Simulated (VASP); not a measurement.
**CaZn3: single point with revPBE**

Crystal: CaZn3.

```
CELL_PARAMETERS angstrom
4.33484 0.00000 0.00000
0.00000 4.33484 0.00000
0.00000 0.00000 4.33484
ATOMIC_POSITIONS crystal
Ca 0.00000 0.00000 0.00000
Zn 0.50000 0.50000 0.00000
Zn 0.50000 0.00000 0.50000
Zn 0.00000 0.50000 0.50000
```

The cell comes from a database or a generator and needn't be the stable form of this composition.

* Program: VASP 6.6.1
* Task: single point
* Functional: revPBE
* Potentials or basis: VASP PAW PBE potentials, release 64 (Ca_sv, Zn)
* Cutoff: 520 eV
* k mesh: 5 × 5 × 5
* Occupations: methfessel-paxton, width 0.1 eV
* Spin: no spin polarisation
* Dipole correction: no
* Further INCAR settings: ALGO = Normal; EDIFF = 1e-06; NBANDS = 31

| Item | Value |
| --- | --- |
| Pressure | 1.6 GPa |
| Band gap on the k mesh | none (metal or under the smearing width) |

Levels at points of the mesh, in eV from the Fermi level:
| k point | band 20 | band 21 | band 22 | band 23 | band 24 | band 25 |
| --- | --- | --- | --- | --- | --- | --- |
| (0.00, 0.00, 0.00) | -6.81 | -0.80 | -0.80 | 0.09 | 0.09 | 0.09 |

Run time: 14 s on 1 thread of AMD EPYC 7R13 Processor (Zen 3) (shared host), peak memory 0.14 GiB.

Caveat: the PAW data sets were made with another functional, which shifts forces and pressure a little.
